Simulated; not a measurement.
What DFT gives for Li3BrO

```xyz
5
Lattice="4.0966 0.0000 0.0000 0.0000 4.0966 0.0000 0.0000 0.0000 4.0966" Properties=species:S:1:pos:R:3 pbc="T T T"
Li    2.0483    0.0000    0.0000
Li    0.0000    2.0483    0.0000
Li    0.0000    0.0000    2.0483
Br    2.0483    2.0483    2.0483
O     0.0000    0.0000    0.0000
```

Level: r2SCAN, no spin polarisation; 500 eV; 6×6×6 Γ-centred mesh; fermi-dirac occupations (width 0.124 eV); the program, fixed geometry.

Is the cell too large or too small?

The pressure is -4.6 GPa (compression positive), so with the atoms held at these fractions the cell would first shrink.

How is the charge shared?

Bader charges in e: Li +0.90, Br -0.96, O -1.74. In the mean Li gives up most and O takes most.

What is the band gap?

The gap is 4.68 eV, indirect (the least direct gap found is 5.03 eV). A semilocal functional usually gives too small a gap.

Is it stable against the elements?

-1.82 eV an atom against the elements' usual phases (free molecules for gases, crystals otherwise, with no correction for O₂ or N₂), so it is bound against them; other compounds may still compete. Relaxing would lower it.

What do density and ELF say about some of the short contacts?

Li–O at 2.05 Å: least valence density 0.17 e/Å³ and ELF 0.04 there, a closed-shell (ionic or weak) contact. Br–Li at 2.90 Å: least valence density 0.05 e/Å³ and ELF 0.01 there, a closed-shell (ionic or weak) contact. These are pseudo-fields; inside the PAW spheres they differ from the all-electron ones.

Origin: a database entry at a rescaled volume.

The run behind this (5 atoms in its input) needed 28 s on one thread (processor not recorded). The program was a development build.
